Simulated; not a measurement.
An elastic constant from a strain scan in Al$_{2}$O$_{3}$

All numbers below come from DFT LDA, scalar-relativistic, plane waves, PAW. Settings: plane waves to 420 eV, k-mesh 6×6×6 (Γ-centred), Gaussian smearing 0.05 eV. No spin polarisation. Energies are free energies at this smearing, counted from the undisturbed cell; pressure is positive in compression.

Zero of the scan (relaxed at this level; this form isn't the usual structure):

```
Al O
1.0
     4.81718   -2.73394    0.00000
     4.81718    2.73394    0.00000
     0.00000    0.00000    4.88929
Al O
4 6
Direct
  0.99357 0.67106 0.93106
  0.32894 0.00643 0.93106
  0.67106 0.99357 0.43106
  0.00643 0.32894 0.43106
  0.78068 0.21932 0.49232
  0.89859 0.65931 0.58665
  0.34069 0.10141 0.58665
  0.65931 0.89859 0.08665
  0.10141 0.34069 0.08665
  0.21932 0.78068 0.99232
```

The cell is strained by ε times the Voigt pattern (1, 1, 0, 0, 0, 0) (xx, yy, zz, yz, xz, xy; engineering shear) with fractional coordinates fixed. The cell holds 10 atoms in V0 = 128.78 Å³. The stress column is τ = (1/V0) dE/dε, got from the stress tensor σ (compression positive) at each point as −det(1 + εP) σ : P(1 + εP)⁻¹, with P the pattern as a tensor.

| ε | ΔE (meV/atom) | τ (GPa) |
| --- | --- | --- |
| -0.1000 | 463.985 | -131.859 |
| -0.0750 | 243.248 | -89.137 |
| -0.0500 | 100.910 | -53.642 |
| -0.0250 | 23.586 | -24.237 |
| 0.0000 | 0.000 | 0.010 |
| 0.0250 | 20.673 | 19.875 |
| 0.0500 | 77.369 | 36.011 |
| 0.0750 | 163.237 | 48.972 |
| 0.0875 | 215.242 | 54.414 |
| 0.1000 | ? | ? |

Question: Which combination of elastic constants does this scan measure, and how large is it?

Answer: For small ε, τ = τ0 + Kε with K = pᵀCp, which for this pattern is C11 + C22 + 2 C12 in the Cartesian frame shown. The parabola through τ at ε = -0.0250, 0 and 0.0250 has slope K = 882 GPa at zero. The energies per cell, E = NΔE, of the same two points give K = 2[E(ε₊)/ε₊ − E(ε₋)/ε₋]/[(ε₊ − ε₋)V0] = 881 GPa, in agreement. These are clamped-ion values.

Question: Predict the withheld row at ε = 0.1000 from the harmonic law, and compare.

Answer: ΔE = V0(τ0 ε + Kε²/2)/N = 354.654 meV/atom and τ = 88.24 GPa. The calculation gives 272.387 meV/atom and 59.24 GPa: the energy lies 23 % below the harmonic value, as bonds soften when stretched.

Forces appear on the atoms along this scan, and letting them relax would lower the energy and soften the response.

Cost: 10 runs of about 6.8 core-minutes in all, on Intel Xeon Processor @ 2.50GHz (Skylake/Cascade Lake) (shared hosts).